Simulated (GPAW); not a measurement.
# AlAs (F-43m) in GPAW: single point with LDA

Aim: the single point of AlAs with LDA.

All numbers are computed with GPAW 26.7.0; they aren't measurements. Logs are shortened: lines on timing, memory, paths and dates and some standing lists are left out, and cuts for length are marked. The log counts tension as positive stress, the text compression.

### Step 1. The crystal as given

It takes space group F-43m (No. 216, cubic). The conventional cell has a = 5.661 Å, b = 5.661 Å, c = 5.661 Å, α = 90.00°, β = 90.00°, γ = 90.00°. As (site symmetry -43m) has 4 Al at 2.45 Å as nearest neighbours. Al (site symmetry -43m) has 4 As at 2.45 Å as nearest neighbours.

### Step 2. Single point, LDA

run.py

```python
from ase import Atoms
from ase.dft.bandgap import bandgap
from ase.io import write
from ase.units import GPa
from gpaw import GPAW, PW

atoms = Atoms(['As', 'Al'],
              cell=[[0.0, 2.8304, 2.8304],
                    [2.8304, 0.0, 2.8304],
                    [2.8304, 2.8304, 0.0]],
              scaled_positions=[[0.75, 0.75, 0.75],
                                [0.0, 0.0, 0.0]],
              pbc=True)

calc = GPAW(mode=PW(450),
            xc='LDA',
            kpts={'size': (7, 7, 7), 'gamma': True},
            occupations={'name': 'fermi-dirac', 'width': 0.05},
            nbands=11,
            maxiter=120,
            txt='gpaw.txt')
atoms.calc = calc
energy = atoms.get_potential_energy()
forces = atoms.get_forces()
stress = atoms.get_stress()
calc.write('gs.gpw')
write('result.traj', atoms)
print(f'Energy: {energy:.6f} eV')
print('Forces (eV/A):')
print(forces.round(4))
print('Stress (GPa):', (stress / GPa).round(3))
print('Fermi level:', round(calc.get_fermi_level(), 4), 'eV')
print(f'Gap: {bandgap(calc)[0]:.4f} eV, direct: {bandgap(calc, direct=True)[0]:.4f} eV')
```

Potentials or basis: the program's PAW data sets (release 1.2.1) made for this functional, pw.

On the command line:

```console
$ OMP_NUM_THREADS=1 python run.py
```

gpaw.txt:

```text
__  _  _
 | _ |_)|_||  |
 |__||  | ||/\| - 26.7.0

Input parameters:
  mode=PW(ecut=450.00000000000006),
  kpts=MonkhorstPack(size=(7, 7, 7), gamma=True),
  maxiter=120,
  nbands=11,
  occupations=Occupations(name='fermi-dirac', width=0.05),
  xc=XC(name='LDA')

Diagonalizing LCAO Hamiltonian
Converting LCAO to pw mode

                    As

       Al

Atoms  # Å, Bohr magnetons
|   | symbol |        x |        y |        z |    initial magnetic moments |
|---|--------|----------|----------|----------|-----------------------------|
| 0 |     As | 4.245600 | 4.245600 | 4.245600 | ( 0.0000,  0.0000,  0.0000) |
| 1 |     Al | 0.000000 | 0.000000 | 0.000000 | ( 0.0000,  0.0000,  0.0000) |

Unit cell  # Å
| periodic |        x |        y |        z |  lengths |    angles |
|----------|----------|----------|----------|----------|-----------|
|      yes | 0.000000 | 2.830400 | 2.830400 | 4.002790 | 60.000000 |
|      yes | 2.830400 | 0.000000 | 2.830400 | 4.002790 | 60.000000 |
|      yes | 2.830400 | 2.830400 | 0.000000 | 4.002790 | 60.000000 |

Number of symmetries: 24
Symmetry operations  # r_c * U_cc + t_c -> r_c
|    | kind |            matrix            |
|----|------|------------------------------|
|  0 |  E   |  1, 0, 0,  0, 1, 0,  0, 0, 1 |
|  1 |  σ   |  1, 0, 0,  0, 0, 1,  0, 1, 0 |
|  2 |  σ   |  1, 0,-1,  0, 1,-1,  0, 0,-1 |
|  3 |  C3  |  1, 0,-1,  0, 0,-1,  0, 1,-1 |
|  4 |  C3  |  1,-1, 0,  0,-1, 1,  0,-1, 0 |
|  5 |  σ   |  1,-1, 0,  0,-1, 0,  0,-1, 1 |
|  6 |  σ   |  0, 1, 0,  1, 0, 0,  0, 0, 1 |
|  7 |  C3  |  0, 1, 0,  0, 0, 1,  1, 0, 0 |
|  8 |  C2  |  0, 1,-1,  1, 0,-1,  0, 0,-1 |
|  9 |  S4  |  0, 1,-1,  0, 0,-1,  1, 0,-1 |
| 10 |  C3  |  0, 0, 1,  1, 0, 0,  0, 1, 0 |
| 11 |  σ   |  0, 0, 1,  0, 1, 0,  1, 0, 0 |
| 12 |  S4  |  0, 0,-1,  1, 0,-1,  0, 1,-1 |
| 13 |  C3  |  0, 0,-1,  0, 1,-1,  1, 0,-1 |
| 14 |  S4  |  0,-1, 1,  1,-1, 0,  0,-1, 0 |
| 15 |  C2  |  0,-1, 1,  0,-1, 0,  1,-1, 0 |
| 16 |  C3  |  0,-1, 0,  1,-1, 0,  0,-1, 1 |
| 17 |  S4  |  0,-1, 0,  0,-1, 1,  1,-1, 0 |
| 18 |  S4  | -1, 1, 0, -1, 0, 1, -1, 0, 0 |
| 19 |  C3  | -1, 1, 0, -1, 0, 0, -1, 0, 1 |
| 20 |  C3  | -1, 0, 1, -1, 1, 0, -1, 0, 0 |
| 21 |  S4  | -1, 0, 1, -1, 0, 0, -1, 1, 0 |
| 22 |  σ   | -1, 0, 0, -1, 1, 0, -1, 0, 1 |
| 23 |  C2  | -1, 0, 0, -1, 0, 1, -1, 1, 0 |

BZ-sampling:
  Number of BZ points: 343
  Number of IBZ points: 20

  Monkhorst-Pack size: [7, 7, 7]
  Monkhorst-Pack shift: [0, 0, 0]

K-points  # in reciprocal-cell coordinates
|     |                                coordinates |     weight |
|-----|--------------------------------------------|------------|
|   0 | (  0.00000000,   0.00000000,   0.00000000) | 0.00291545 |
|   1 | (  0.14285714,   0.14285714,   0.00000000) | 0.01749271 |
|   2 | (  0.14285714,   0.14285714,   0.14285714) | 0.02332362 |
|   3 | (  0.28571429,   0.14285714,   0.14285714) | 0.03498542 |
|   4 | (  0.28571429,   0.28571429,   0.00000000) | 0.01749271 |
|   5 | (  0.28571429,   0.28571429,   0.14285714) | 0.06997085 |
|   6 | (  0.28571429,   0.28571429,   0.28571429) | 0.02332362 |
|   7 | (  0.42857143,  -0.28571429,  -0.28571429) | 0.03498542 |
|   8 | (  0.42857143,   0.28571429,  -0.42857143) | 0.13994169 |
|   9 | (  0.42857143,   0.28571429,  -0.28571429) | 0.06997085 |
| ... |                                            |            |
|  19 | (  0.42857143,   0.42857143,   0.42857143) | 0.02332362 |

Plane wave coefficients: 998
Cutoff: 450.00000000000006 eV

Spin-components: 1 (collinear spins)
Bands:           11
Projectors:      10
Spin-degeneracy: 2
Datatype:        complex128

Parallelization:
  kpt:    1
  domain: 1
  band:   1

Density:
  Valence electrons: 8.0
  Components: 1
  Grid points: [20 20 20]
  Charge: 0.0  # |e|

Potential:
  Grid points: [20 20 20]

species:
  As:
    name:    Arsenic
    Z:       33.0
    valence: 5
    core:    28
    charge:  0.0  # [|e|]
    compensation charges:
      type: gauss
      rc: 0.33  # [Å]
      lmax: 2
    cutoffs:
      filter: 1.87  # [Å]
      core: 2.96  # [Å]
    projectors
    | kind |    occ | energy [eV] | rcut [Å] |
    |------|--------|-------------|----------|
    |   4s |  2.000 |     -14.691 |    1.058 |
    |   4p |  3.000 |      -5.342 |    1.058 |
    |    s |        |      12.520 |    1.058 |
    |    p |        |      21.869 |    1.058 |
    |    d |        |       0.000 |    1.058 |

    Using partial waves for As as LCAO basis

  Al:
    name:    Aluminium
    Z:       13.0
    valence: 3
    core:    10
    charge:  0.0  # [|e|]
    compensation charges:
      type: gauss
      rc: 0.34  # [Å]
      lmax: 2
    cutoffs:
      filter: 1.91  # [Å]
      core: 2.36  # [Å]
    projectors
    | kind |    occ | energy [eV] | rcut [Å] |
    |------|--------|-------------|----------|
    |   3s |  2.000 |      -7.830 |    1.085 |
    |   3p |  1.000 |      -2.783 |    1.085 |
    |    s |        |      19.382 |    1.085 |
    |    p |        |      24.428 |    1.085 |
    |    d |        |       0.000 |    1.085 |

    Using partial waves for Al as LCAO basis

Reference energy: -67998.329131  # eV

eigensolver:
  PPCG
  Converge bands: occupied
  niter=2

density mixing:
  MSR1-Mixer
  Pratt-step length: 0.05
  Maximum mixing coefficient: 0.75
  Old densities: 10
  SVD Regularization: 0.005
  Good broyden scale: 1.0
  Trust region scale: 1.0
  Backstep threshold: 4.0
  History deletion threshold: 6.0
  Fourier metric: weight=20.0, sigma=0.015

occupation numbers:
  Fermi-Dirac:
    width: 0.0500  # eV

poisson solver:
  ecut: 3600.0000000000005  # eV

xc functional:
  name: None

convergence criteria:
- Maximum [total energy] change in last 3 cyles: 0.0005 eV / valence electron
- Maximum integral of absolute [dens]ity change: 0.0001 electrons / valence electron
- Maximum integral of absolute [eigenst]ate change: 4e-08 eV^2 / valence electron
maximum number of iterations: 120

SCF iterations
|iter     | |      energy | eigst |  dens |
|---------|-|-------------|-------|-------|
|iter:   1| |  -10.710497 | -0.42 |       |
|iter:   2| |  -10.675864 | -2.66 | -0.82 |
|iter:   3| |  -10.503210 | -2.09 | -0.85 |
|iter:   4| |  -10.500211 | -3.65 | -1.49 |
|iter:   5| |  -10.499984c| -4.71 | -2.05 |
|iter:   6| |  -10.499975c| -6.09 | -2.84 |
|iter:   7| |  -10.499976c| -7.67c| -3.75 |
|iter:   8| |  -10.499976c| -7.70c| -4.16c|

Converged in 8 steps
Energy contributions relative to reference atoms: (reference = -67998.329131)

Energy contributions:
  Kinetic:          19.570336
  Coulomb:         -17.488721
  Zero:             -0.008708
  External:          0.000000
  Xc:              -12.572882
  Entropy:          -0.000000
  Spinorbit:         0.000000
  ----------------------------
  Free energy:     -10.499976
  Extrapolated:    -10.499976

dipole moment: (-6.425874, -6.425874, -6.425874)  # |e|*Ang

Fermi level: 4.781
Eigenvalues  # (at kpt = [0.000, 0.000, 0.000])
| band index |      eig [eV] | occ [0-2] |
|------------|---------------|-----------|
|          0 |        -7.838 |     2.000 |
|          1 |         4.068 |     2.000 |
|          2 |         4.068 |     2.000 |
|          3 |         4.068 |     2.000 |
|          4 |         5.937 |     0.000 |
|          5 |         8.329 |     0.000 |
|          6 |         8.329 |     0.000 |
|          7 |         8.329 |     0.000 |
|          8 |        12.736 |     0.000 |
|          9 |        13.141 |     0.000 |
|         10 |        13.141 |     0.000 |

Gap: 1.453 eV
Transition (v -> c):
  (s=0, k=0, n=3, [0.00, 0.00, 0.00]) -> (s=0, k=16, n=4, [0.43, 0.43, 0.00])
Direct/indirect transitions are different
Direct gap: 1.869 eV
Transition at: (s=0, k=0, n=3, [0.00, 0.00, 0.00])

Forces  # eV/Ang
|        x |       y |        z |
|----------|---------|----------|
| -0.00000 | 0.00000 | -0.00000 |  # As   0
|  0.00000 | 0.00000 |  0.00000 |  # Al   1

Stress tensor  # eV/Ang^3
|         x |        y |         z |
|-----------|----------|-----------|
|  0.005989 | 0.000000 | -0.000000 |
|  0.000000 | 0.005989 |  0.000000 |
| -0.000000 | 0.000000 |  0.005989 |

# Writing to gs.gpw (mode='')
```

It took 4.8 s on 1 thread of Intel Xeon 6975P-C (Granite Rapids), shared host; peak memory 0.13 GiB.

What came out:

* Free energy: -10.5000 eV
* Pressure: -1.0 GPa
* Band gap on the k mesh: 1.45 eV, indirect (least direct gap 1.87 eV)

Levels at points of the mesh, in eV from the valence-band top:
| k point | band 1 | band 2 | band 3 | band 4 | band 5 | band 6 | band 7 |
| --- | --- | --- | --- | --- | --- | --- | --- |
| (0.00, 0.00, 0.00) | -11.91 | 0.00 | 0.00 | 0.00 | 1.87 | 4.26 | 4.26 |

Caveat: the cutoff is short for stress and forces, so pressures can be off by a GPa or more; an odd mesh through Γ misses points on the zone boundary, where band edges often lie.
